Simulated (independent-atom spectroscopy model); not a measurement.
Ion backscattering of CoAs₂

Material: CoAs₂, density 7.493 g/cm³ (from a cell in the Crystallography Open Database). Simulated ion backscattering from a thin film (Rutherford cross sections with L'Ecuyer screening, mean atomic weights, no energy loss or resonances); ideal resolution, and atoms about as light as the ion give no peak.

Conditions: 2.3 MeV ⁴He ions, scattering angle 170°.

```
energy (keV)  assignment  relative intensity  kinematic factor  cross section (b/sr)
        1756          Co                33.4            0.7634                 0.716
        1860          As               100.0            0.8087                  1.07
```
